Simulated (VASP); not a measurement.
# TiNi (P2_1/m) in VASP: notebook, part 2 of 2

VASP 6.6.1. The steps go on from the part before.

## (4) Electric field gradients, LDA, collinear spin, ferromagnetic start

Input file INCAR:

```
SYSTEM = TiNi
  PREC = Accurate
  ENCUT = 520
  EDIFF = 1E-7
  ISMEAR = -1
  SIGMA = 0.05
  LREAL = .False.
  LASPH = .True.
  NELM = 100
  ALGO = Normal
  ISIF = 2
  LWAVE = .False.
  LCHARG = .False.
  ISPIN = 2
  MAGMOM = 0 0 0.8 0.8
  LORBIT = 11
  LMAXMIX = 4
  LEFG = .True.
```

Input file KPOINTS:

```
Automatic mesh
0
Gamma
  11 8 7
  0 0 0
```

Input file POSCAR:

```
TiNi
1.0
    2.8837000000      0.0000000000      0.0000000000
    0.0000000000      4.1062000000      0.0000000000
   -0.6445746915      0.0000000000      4.6226773873
Ti Ni
2 2
Direct
    0.4113000000      0.7500000000      0.7184000000
    0.5887000000      0.2500000000      0.2816000000
    0.9613000000      0.2500000000      0.8252000000
    0.0387000000      0.7500000000      0.1748000000
```

Potentials or basis: VASP PAW LDA potentials, release 64 (Ti_sv, Ni).

Launch:

```sh
> cat potpaw_LDA.64/Ti_sv/POTCAR potpaw_LDA.64/Ni/POTCAR > POTCAR
> mpirun -np 1 vasp_std > vasp.out
```

OUTCAR:

```text
SYSTEM = TiNi
   PREC = Accurate
   ENCUT = 520
   EDIFF = 1E-7
   ISMEAR = -1
   LREAL = .False.
   LASPH = .True.
   NELM = 100
   ISIF = 2
   ISPIN = 2
   LORBIT = 11

 ion  position               nearest neighbor table
   1  0.411  0.750  0.718-   4 2.51   3 2.52   3 2.52   4 2.60   3 2.60   3 2.60   4 2.62
   2  0.589  0.250  0.282-   3 2.51   4 2.52   4 2.52   3 2.60   4 2.60   4 2.60   3 2.62
   3  0.961  0.250  0.825-   2 2.51   1 2.52   1 2.52   2 2.60   1 2.60   1 2.60   4 2.61   4 2.61
                             2 2.62
   4  0.039  0.750  0.175-   1 2.51   2 2.52   2 2.52   1 2.60   2 2.60   2 2.60   3 2.61   3 2.61
                             1 2.62

  LATTYP: Found a simple monoclinic cell.
 ALAT       =     2.8837000000
 B/A-ratio  =     1.4239345286
 C/A-ratio  =     1.6185456185
 COS(beta)  =    -0.1381014465

  Lattice vectors:

 A1 = (   2.8837000000,   0.0000000000,   0.0000000000)
 A2 = (   0.0000000000,   4.1062000000,   0.0000000000)
 A3 = (  -0.6445746915,   0.0000000000,   4.6226773873)

Analysis of symmetry for initial positions (statically):
=====================================================================
 Subroutine PRICEL returns:
 Original cell was already a primitive cell.

 Routine SETGRP: Setting up the symmetry group for a
 simple monoclinic supercell.

 Subroutine GETGRP returns: Found  4 space group operations
 (whereof  2 operations were pure point group operations)
 out of a pool of  4 trial point group operations.

The static configuration has the point symmetry S_2 .
 The point group associated with its full space group is C_2h.

Analysis of symmetry for dynamics (positions and initial velocities):
=====================================================================
 Subroutine PRICEL returns:
 Original cell was already a primitive cell.

 Routine SETGRP: Setting up the symmetry group for a
 simple monoclinic supercell.

 Subroutine GETGRP returns: Found  4 space group operations
 (whereof  2 operations were pure point group operations)
[... 1645 lines left out ...]
    -0.644574692  0.000000000  4.622677387     0.000000000  0.000000000  0.216324852

 POSITION                                       TOTAL-FORCE (eV/Angst)
 -----------------------------------------------------------------------------------
      0.72300      3.07965      3.32093         0.016223     -0.000000      0.095359
      1.51612      1.02655      1.30175        -0.016223      0.000000     -0.095359
      2.24020      1.02655      3.81463        -0.080620     -0.000000      0.154607
     -0.00107      3.07965      0.80804         0.080620      0.000000     -0.154607
 -----------------------------------------------------------------------------------
    total drift:                               -0.000000     -0.000000      0.000000

  FREE ENERGIE OF THE ION-ELECTRON SYSTEM (eV)
  ---------------------------------------------------
  free  energy   TOTEN  =       -31.8386683431 eV

  energy  without entropy=      -31.8088564755  energy(sigma->0) =      -31.82376241

 Electric field gradients (V/A^2)
---------------------------------------------------------------------
 ion       V_xx      V_yy      V_zz      V_xy      V_xz      V_yz
---------------------------------------------------------------------
   1       8.336    -1.237    -7.099     0.000    -5.976     0.000
   2       8.336    -1.237    -7.099     0.000    -5.976     0.000
   3      19.925    -5.651   -14.275     0.000    -5.598     0.000
   4      19.925    -5.651   -14.275    -0.000    -5.598    -0.000
---------------------------------------------------------------------

 Electric field gradients after diagonalization (V/A^2)
 (convention: |V_zz| > |V_xx| > |V_yy|)
----------------------------------------------------------------------
 ion       V_xx      V_yy      V_zz     asymmetry (V_yy - V_xx)/ V_zz
----------------------------------------------------------------------
   1      -9.142    -1.237    10.379       0.762
   2      -9.142    -1.237    10.379       0.762
   3     -15.168    -5.651    20.818       0.457
   4     -15.168    -5.651    20.818       0.457
----------------------------------------------------------------------

           NMR quadrupolar parameters

 Cq : quadrupolar parameter    Cq=e*Q*V_zz/h
 eta: asymmetry parameters     (V_yy - V_xx)/ V_zz
 Q  : nuclear electric quadrupole moment in mb (millibarn)
----------------------------------------------------------------------
 ion       Cq(MHz)       eta       Q (mb)
----------------------------------------------------------------------
   1       0.025       0.762       1.000
   2       0.025       0.762       1.000
   3       0.050       0.457       1.000
   4       0.050       0.457       1.000
----------------------------------------------------------------------

 total charge

# of ion       s       p       d       tot
------------------------------------------
    1        2.237   6.153   1.876  10.265
    2        2.237   6.153   1.876  10.265
    3        0.585   0.506   8.321   9.413
    4        0.585   0.506   8.321   9.413
--------------------------------------------------
tot          5.644  13.318  20.394  39.356

 magnetization (x)

# of ion       s       p       d       tot
------------------------------------------
    1       -0.000   0.000  -0.000  -0.000
    2       -0.000   0.000  -0.000  -0.000
    3        0.000   0.000   0.000   0.000
    4        0.000   0.000   0.000   0.000
--------------------------------------------------
tot         -0.000   0.000   0.000   0.000
```

Run time: 7.7 min. Hardware: 1 thread of AMD EPYC 9R14 (Zen 4), shared host; peak memory 0.46 GiB.

What came out:

| Property | Result |
| --- | --- |
| Free energy | -31.8387 eV |
| Pressure | -11.2 GPa |
| Largest force | 0.174 eV/Å |
| Band gap on the k mesh | none (metal or under the smearing width) |
| Net moment | 0.00 μB per cell |
| Valence electrons inside the program's atomic spheres | Ti 10.27; Ni 9.41 |

Forces in eV/Å, atoms in the order of the input:
```
Ti   0.016  0.000  0.095
Ti  -0.016  0.000 -0.095
Ni  -0.081  0.000  0.155
Ni   0.081  0.000 -0.155
```

Stress tensor (GPa, compression positive):
```
-10.03   0.00  -0.80
  0.00 -12.55   0.00
 -0.80   0.00 -10.91
```

Levels at points of the mesh, in eV from the Fermi level:
Spin up:
```tsv
k point	band 18	band 19	band 20	band 21	band 22	band 23	band 24	band 25	band 26	band 27
(0.00, 0.00, 0.00)	-1.66	-1.56	-1.40	-0.34	0.15	0.27	0.36	1.30	2.09	2.11
(0.00, 0.50, 0.00)	-1.94	-1.64	-1.64	-0.64	-0.64	0.53	0.53	1.01	1.01	1.59
```
Spin down:
```tsv
k point	band 20	band 21	band 22	band 23	band 24	band 25
(0.00, 0.00, 0.00)	-1.40	-0.34	0.15	0.27	0.36	1.30
(0.00, 0.50, 0.00)	-1.64	-0.64	-0.64	0.53	0.53	1.01
```

Electric field gradients, principal values (V/Å²):
| atom | Vxx | Vyy | Vzz |
| --- | --- | --- | --- |
| 1 Ti | -1.237 | -9.142 | 10.379 |
| 2 Ti | -1.237 | -9.142 | 10.379 |
| 3 Ni | -5.651 | -15.168 | 20.818 |
| 4 Ni | -5.651 | -15.168 | 20.818 |

## (5) Electric field gradients, PBEsol, collinear spin, ferromagnetic start

Edit INCAR of step 4 so:

```diff
@@ -2,3 +2,3 @@
   PREC = Accurate
-  ENCUT = 520
+  ENCUT = 200
   EDIFF = 1E-7
@@ -17,2 +17,3 @@
   LMAXMIX = 4
+  GGA = PS
   LEFG = .True.
```

KPOINTS is that of step 4.

POSCAR is that of step 4.

Potentials or basis: VASP PAW PBE potentials, release 64 (Ti_sv, Ni).

Launch:

```sh
> cat potpaw_PBE.64/Ti_sv/POTCAR potpaw_PBE.64/Ni/POTCAR > POTCAR
> mpirun -np 1 vasp_std > vasp.out
```

OUTCAR:

```text
SYSTEM = TiNi
   PREC = Accurate
   ENCUT = 200
   EDIFF = 1E-7
   ISMEAR = -1
   LREAL = .False.
   LASPH = .True.
   NELM = 100
   ISIF = 2
   ISPIN = 2
   LORBIT = 11
   GGA = PS

 ion  position               nearest neighbor table
   1  0.411  0.750  0.718-   4 2.51   3 2.52   3 2.52   4 2.60   3 2.60   3 2.60   4 2.62
   2  0.589  0.250  0.282-   3 2.51   4 2.52   4 2.52   3 2.60   4 2.60   4 2.60   3 2.62
   3  0.961  0.250  0.825-   2 2.51   1 2.52   1 2.52   2 2.60   1 2.60   1 2.60   4 2.61   4 2.61
                             2 2.62
   4  0.039  0.750  0.175-   1 2.51   2 2.52   2 2.52   1 2.60   2 2.60   2 2.60   3 2.61   3 2.61
                             1 2.62

  LATTYP: Found a simple monoclinic cell.
 ALAT       =     2.8837000000
 B/A-ratio  =     1.4239345286
 C/A-ratio  =     1.6185456185
 COS(beta)  =    -0.1381014465

  Lattice vectors:

[... 1707 lines left out ...]
   2      -8.850    -0.828     9.678       0.829
   3     -14.271    -4.072    18.344       0.556
   4     -14.271    -4.072    18.344       0.556
----------------------------------------------------------------------

           NMR quadrupolar parameters

 Cq : quadrupolar parameter    Cq=e*Q*V_zz/h
 eta: asymmetry parameters     (V_yy - V_xx)/ V_zz
 Q  : nuclear electric quadrupole moment in mb (millibarn)
----------------------------------------------------------------------
 ion       Cq(MHz)       eta       Q (mb)
----------------------------------------------------------------------
   1       0.023       0.829       1.000
   2       0.023       0.829       1.000
   3       0.044       0.556       1.000
   4       0.044       0.556       1.000
----------------------------------------------------------------------

 total charge

# of ion       s       p       d       tot
------------------------------------------
    1        2.198   6.161   1.922  10.281
    2        2.198   6.161   1.922  10.281
    3        0.579   0.504   8.521   9.604
    4        0.579   0.504   8.521   9.604
--------------------------------------------------
tot          5.553  13.330  20.887  39.770

 magnetization (x)

# of ion       s       p       d       tot
------------------------------------------
    1        0.000  -0.000   0.000   0.000
    2        0.000  -0.000   0.000   0.000
    3        0.000  -0.000   0.000   0.000
    4        0.000  -0.000   0.000   0.000
--------------------------------------------------
tot          0.000  -0.000   0.000   0.000
```

OSZICAR:

```text
N       E                     dE             d eps       ncg     rms          rms(c)
DAV:   1     0.260051926764E+03    0.26005E+03   -0.12672E+04 22074   0.108E+03
DAV:   2    -0.478566362965E+01   -0.26484E+03   -0.25852E+03 21370   0.342E+02
[... 11 lines left out ...]
DAV:  14    -0.290396282573E+02    0.18778E-03   -0.18926E-03 32961   0.248E-01    0.327E-02
DAV:  15    -0.290396355781E+02   -0.73208E-05   -0.15555E-04 24489   0.105E-01    0.190E-02
DAV:  16    -0.290396340132E+02    0.15649E-05   -0.75842E-06 27474   0.225E-02    0.106E-02
DAV:  17    -0.290396332667E+02    0.74650E-06   -0.46938E-06 27980   0.185E-02    0.363E-03
DAV:  18    -0.290396332981E+02   -0.31439E-07   -0.10898E-06 25088   0.693E-03    0.775E-04
DAV:  19    -0.290396332706E+02    0.27573E-07   -0.62972E-08 13530   0.236E-03
   1 F= -.29039633E+02 E0= -.29023351E+02  d E =-.325652E-01  mag=     0.0000
```

stdout:

```text
POSCAR found type information on POSCAR TiNi
 POSCAR found :  2 types and       4 ions
 scaLAPACK will be used
 -----------------------------------------------------------------------------
|                                                                             |
|                                                                             |
|     You enforced a specific xc type in the INCAR file but a different       |
|     I HOPE YOU KNOW WHAT YOU ARE DOING!                                     |
|                                                                             |
 -----------------------------------------------------------------------------

 LDA part: xc-table for (Slater+PW92), standard interpolation
 POSCAR, INCAR and KPOINTS ok, starting setup
 FFT: planning ... GRIDC
 FFT: planning ... GRID_SOFT
 FFT: planning ... GRID
 WAVECAR not read
 entering main loop
ion   1

ion   2

ion   3

ion   4
```

It took 1.9 min on 1 thread of AMD EPYC 9R14 (Zen 4), shared host; peak memory 0.19 GiB.

The run converged, but a check on its numbers failed (symmetry, net force, bounds or a known fault of this set-up), so they aren't taken as properties of the crystal.

Caveat: the cutoff lies under the usual one of these potentials, so the numbers hold a large basis-set error; the pressure on the cell as given is tens of GPa; the PAW data sets were made with another functional, which shifts forces and pressure a little.

## (6) The runs side by side

```csv
level,potentials or basis,k mesh,cutoff (eV),mesh quality,gap on the mesh (eV),pressure (GPa),moment (μB),largest force (eV/Å)
PBEsol,"VASP PAW PBE potentials, release 64 (Ti_sv, Ni)",4 × 3 × 3,520,coarse,none,-5.9,0.00,0.15
PBEsol,"VASP PAW PBE potentials, release 64 (Ti_sv, Ni)",11 × 8 × 7,300,not flagged,none,-,0.00,0.14
LDA,"VASP PAW LDA potentials, release 64 (Ti_sv, Ni)",11 × 8 × 7,520,not flagged,none,-11.2,0.00,0.17
```

Alike in all rows: task electric field gradients; spin collinear, ferromagnetic start; cell as given; smearing fermi-dirac 0.05 eV.

Caveats: some runs use coarse meshes; the PAW data sets were made with another functional, which shifts forces and pressure a little (some runs); the cutoff is under 1.25 times the usual one of these potentials, so pressure, stress and relaxed cells hold a basis-set (Pulay) error (some runs).

Total energies depend on the potentials used, so only differences within one code and one set of settings carry meaning.
